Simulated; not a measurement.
## ScCl3: predicting SCF behaviour

System: ScCl3, an experimental structure (space group R-3); the cell holds 8 atoms. Sizeable forces remain on the atoms, so the positions aren't those of the computed minimum. Source: COD entry 1558410; it may be a high-temperature, high-pressure or metastable form.

```
CELL_PARAMETERS angstrom
3.18875 1.84103 5.93000
-3.18875 1.84103 5.93000
0.00000 -3.68205 5.93000
ATOMIC_POSITIONS crystal
Sc 0.66670 0.66670 0.66670
Sc 0.33330 0.33330 0.33330
Cl 0.57620 0.26660 0.91990
Cl 0.26660 0.91990 0.57620
Cl 0.91990 0.57620 0.26660
Cl 0.42380 0.73340 0.08010
Cl 0.73340 0.08010 0.42380
Cl 0.08010 0.42380 0.73340
```

Numbers behind element symbols give the atom's place in this list.

All numbers below come from DFT, LDA, PAW, plane waves, scalar-relativistic in a development build ahead of 0.2.0.

- Plane-wave cutoff: 420 eV
- k-point mesh: 4×4×4 (Γ-centred)
- Occupations: Fermi–Dirac smearing, 0.02 eV
- Spin: off

The starting density is a sum of atomic densities corrected by a trained network, so it is already close to self-consistency.

Gaps of semilocal functionals run low against measured ones.

Default run: converged in 7 iterations, with a gap of 3.34 eV on the k-mesh. The search for lower states is off, and runs that name a mixer don't switch to direct minimisation.

**Question.** Outcome with linear mixing, β 0.1, no preconditioner (limit 60 iterations)?

**Answer.** Converged in 58 iterations: the same free energy.

**Question.** Outcome with one k-point (Gamma), no switch to direct minimisation (limit 60 iterations)?

**Answer.** Converged in 7 iterations: free energy shifted by +75.0 meV/atom, forces change by up to 0.086 eV/Å, pressure -3.4 GPa against -4.2.

**Question.** Outcome with linear mixing, β 0.9, no preconditioner (limit 60 iterations)?

**Answer.** Cut off at the time limit after 42 iterations. The run falls into a cycle of 2 steps and the residual stays around 1e+04 eV: the energy estimate swings by 3100 eV, as each step overshoots and the next one undoes it.

**Question.** Rank these settings by the iterations they needed, fewest first.
A. linear mixing, β 0.1, no preconditioner
B. direct minimisation
C. Broyden, β 0.5, preconditioner Kerker scaled by the density of states
D. Broyden, β 1.0, history 8, no preconditioner

**Answer.** B (6), C (7), D (8), A (58).

Command:
```sh
dft run input.yaml --threads 2 --pin off --max-ram 5120MiB --backend cpu --events-out ev --progress --plain --runs-dir out
```

Machine: 2 threads of Intel(R) Xeon(R) Processor @ 2.50GHz (Skylake/Cascade Lake) (shared host).

**Question.** Estimate the wall time and peak memory of the default run on this machine.

**Answer.** 6.1 s, 0.51 GiB (7 iterations, 14 k-points after symmetry).
